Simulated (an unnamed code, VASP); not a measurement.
# One calculation of AlPt, two programs

INCAR

```
ALGO = Normal ; EDIFF = 1E-6
ENCUT = 520 ; GGA = PS
ISIF = 2 ; ISMEAR = 0
LASPH = T ; LCHARG = T
LELF = T ; LREAL = F
LVHAR = T ; LWAVE = F
NBANDS = 14 ; NELM = 100
PREC = Accurate ; SIGMA = 0.15
```

KPOINTS

```
k-points
0
Gamma
  12 12 12
```

File POSCAR:

```
AlPt
1.0
    3.0601616564      0.0000000000      0.0000000000
    0.0000000000      3.0601616564      0.0000000000
    0.0000000000      0.0000000000      3.0601616564
Al Pt
1 1
Direct
   -0.0287847272     -0.0212648344     -0.0385029959
    0.5287847272      0.5212648344      0.5385029959
```

Input for the unnamed code:

```yaml
crystal:
  lattice:
    - [3.0601616564, 0.0, 0.0]
    - [0.0, 3.0601616564, 0.0]
    - [0.0, 0.0, 3.0601616564]
  atoms:
    - { symbol: Al, position: [-0.0287847272, -0.0212648344, -0.0385029959] }
    - { symbol: Pt, position: [0.5287847272, 0.5212648344, 0.5385029959] }
basis:
  ecutwfc: 420
kpoints:
  mp_grid: { grid: [12, 12, 12] }
hamiltonian:
  xc: pbesol
scf:
  occupations: { method: gaussian, width: 0.15 }
output:
  forces: true
  stress: true
  eigenvalues: true
```

Change from the starting cell: all atoms moved at random, sigma 0.15 Å a component.

Alike in both runs: task single point; functional PBEsol; k mesh 12 × 12 × 12; occupations gaussian, width 0.15 eV; no spin polarisation.

|  | VASP | unnamed code |
| --- | --- | --- |
| version | VASP 6.6.1 | unnamed code |
| potentials or method | VASP PAW PBE potentials, release 64 (Al, Pt) | scalar-relativistic, plane waves, PAW |
| plane-wave cutoff (eV) | 520 | 420 |
| valence electrons in the cell | 13 | 21 |

```csv
,VASP,unnamed code,unnamed code less VASP
gap on the k mesh at the Fermi level (eV),none,none,-
pressure (GPa),7.4,7.4,0.00
largest component of the traceless stress (GPa),6.08,6.04,-0.044
rms of the force components (eV/Å),1.117,1.108,-0.0098
```

Atom by atom the forces differ by 0.010 eV/Å (rms over components). A gap of «none» marks a metal or a gap that the smearing closes. With one functional, cell and mesh, what is left measures potentials, basis and numerics. The two sets of potentials don't hold the same shells in valence.

Caveats: the PAW data sets were made with another functional, which shifts forces and pressure a little (VASP). The runs have no spin-orbit coupling, so splittings on Pt are missing.

Run times:

|  | unnamed code | VASP |
| --- | --- | --- |
| wall time | 25 s | not given |
| run on | 1 thread | 1 core |
| processor | Arm Neoverse V2 | Intel Xeon 6975P-C (Granite Rapids) |
| launch command | `dft run input.yaml --threads 1 --pin off --max-ram 2560MiB --backend cpu --events-out ev --progress --plain --runs-dir out` | `mpirun -np 1 vasp_std > vasp.out` |

Each time is that of a single run on a host shared with other jobs, which can slow it. A run may also have computed things that aren't shown. The unnamed code was a development build. These times show the scale of the cost.
